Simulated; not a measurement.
Band structure of MnRh

```
Mn Rh
1.0
     3.02749    0.00000    0.00000
     0.00000    3.02749    0.00000
     0.00000    0.00000    3.02749
Mn Rh
1 1
Direct
  0.00000 0.00000 0.00000
  0.50000 0.50000 0.50000
```

Atom numbers follow the list: Mn1, Rh2.

The cell is the one relaxed in the Materials Project (mp-417), not relaxed further here; entries there can be hypothetical.

Other magnetic orders may lie lower; this is the state that the run reached.

Theory: DFT, PBE, all-electron LAPW, scalar-relativistic.

The runs use a Γ-centred 11×11×11 k mesh, Fermi–Dirac smearing of 0.05 eV, basis error target 1 meV/atom, spin-polarised from start moments Mn1 4, Rh2 1 μB, ending with a cell moment of 4.06 μB.

Points in fractions of the reciprocal vectors of this cell: Γ (0, 0, 0), X (0, 0.5, 0), M (0.5, 0.5, 0), R (0.5, 0.5, 0.5). The path joins them by straight lines in the order Γ–X–M–Γ–R–X–R–M; legs that retrace an earlier one aren't tabulated. Energies are in eV from the Fermi level.

Q: Is there a gap?

A: none: bands cross the Fermi level, a metal.

Q: List the levels between -20 and 9 eV at the symmetry points.

A: 
Γ spin-up: -7.92, -5.35 (×2), -2.66 (×3), -1.13 (×2), 0.30 (×3), 8.65 (×3)
Γ spin-down: -7.52, -4.30 (×2), -1.49 (×3), 1.67 (×2), 2.59 (×3)
X spin-up: -4.86, -4.33, -3.61, -3.13, -2.21 (×2), -2.10 (×2), -1.51, -1.01, -0.20, 1.01
X spin-down: -4.54, -3.23, -3.11, -1.97 (×2), -0.79, -0.01, 0.81 (×2), 1.63, 1.67, 3.11
M spin-up: -5.63, -5.14, -3.88 (×2), -1.24, -1.22, -0.94, -0.35, 0.54 (×2), 0.59 (×2), 7.22, 7.94
M spin-down: -4.93, -4.15, -2.81 (×2), 0.36, 0.89 (×2), 0.90, 1.90, 2.64, 2.88 (×2), 8.47
R spin-up: -4.04 (×3), -3.11 (×3), -1.19 (×2), -0.28 (×2), 7.84, 8.09 (×3)
R spin-down: -3.77 (×3), -0.84 (×3), 0.43 (×2), 2.69 (×2)

The run behind this (2 atoms in its input) took 34 s of wall time on one thread of AMD EPYC 9R45 (Zen 5). Launch command: `dft run input.yaml --threads 1 --pin off --max-ram 3072MiB --backend cpu --events-out ev --progress --plain --runs-dir out`. The host was shared, so the time is rough. The program was a development build.
